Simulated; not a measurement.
Input of a run:

The input input.yaml:

```yaml
crystal:
  lattice:
    - [3.18, 0.0, 0.0]
    - [0.0, 3.18, 0.0]
    - [0.0, 0.0, 3.18]
  atoms:
    - { symbol: Pd, position: [0.0, 0.0, 0.0] }
    - { symbol: Ti, position: [0.5, 0.5, 0.5] }
hamiltonian:
  xc: blyp
  pseudopotentials: { kind: paw }
kpoints:
  mp_grid: { grid: [8, 8, 8] }
scf:
  occupations: { method: fermi_dirac, width: 0.05 }
output:
  forces: true
  stress: true
relax:
  f_tol: 0.01
  max_steps: 40
  cell: { stress_tol: 0.05 }
```

Potentials or basis: built-in PAW.

The run is started by

```bash
$ dft run input.yaml --threads 2 --pin off --max-ram 5632MiB --backend cpu --events-out ev --progress --plain --runs-dir out
```

**Question.** Predict the relaxed volume.

**Answer.** 16.71 Å³/atom.

**Question.** What does it give for the space group after relaxing (to 0.05 Å)?

**Answer.** Pm-3m (No. 221).

**Question.** What does it give for the relaxed cell?

**Answer.** a = 3.221 Å, b = 3.221 Å, c = 3.221 Å, α = 90.00°, β = 90.00°, γ = 90.00°.

Final structure:
```
Pd Ti
1.0
     3.22114    0.00000    0.00000
     0.00000    3.22114    0.00000
     0.00000    0.00000    3.22114
Pd Ti
1 1
Direct
  0.00000 0.00000 0.00000
  0.50000 0.50000 0.50000
```

Caveat: the PAW data sets come from PBE, with cores solved anew for the run's functional, which leaves a small shift of forces and pressure. BLYP gives volumes clearly too large for solids.

The BLYP cell relaxation behind this (2 atoms in its input) took 1.3 s (wall time) on 2 threads of AMD EPYC 9R45 (Zen 5), with a peak memory of 0.35 GiB. The host was shared with other jobs. The program was a development build.
